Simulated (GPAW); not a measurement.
VAu4:

```
Au V
1.0
    -3.24553    3.24553    2.01503
     3.24553   -3.24553    2.01503
     3.24553    3.24553   -2.01503
Au V
4 1
Direct
  0.20474 0.60342 0.80816
  0.79526 0.39658 0.19184
  0.60342 0.79526 0.39867
  0.39658 0.20474 0.60133
  0.00000 0.00000 0.00000
```

The cell is a database's computed one.

Base run:

| Property | Result |
| --- | --- |
| Program | GPAW 26.7.0 |
| Functional | PBEsol |
| Potentials or basis | PAW data sets generated in the run's folder for this functional |
| Cutoff | 600 eV |
| Basis | pw |
| k mesh | 6 × 6 × 6 |
| Occupations | fermi-dirac, width 0.05 eV |
| Spin | no spin polarisation |

Its results: band gap on the k mesh none (metal or under the smearing width); pressure -5.9 GPa; largest force 0.195 eV/Å.

Q: The run is repeated on the same cell with these changes: spin from no spin polarisation to collinear spin, ferromagnetic start. What comes out?

A: Band gap on the k mesh none (metal or under the smearing width); pressure -4.3 GPa; net moment 1.83 μB per cell; site moments Au -0.01; V +1.67 μB; largest force 0.071 eV/Å.

Caveats: with these Cu and Au data sets, volumes or pressures lay over 1.5 % or 2 GPa off other programs in two to four cells of ten.

Of two timed runs behind this (PBEsol single point; inputs of 5 atoms), the shorter took 3 min of wall time and the longer 6.7 min, on one thread of Arm Neoverse V1. The hosts were shared with other jobs, which can slow a run.
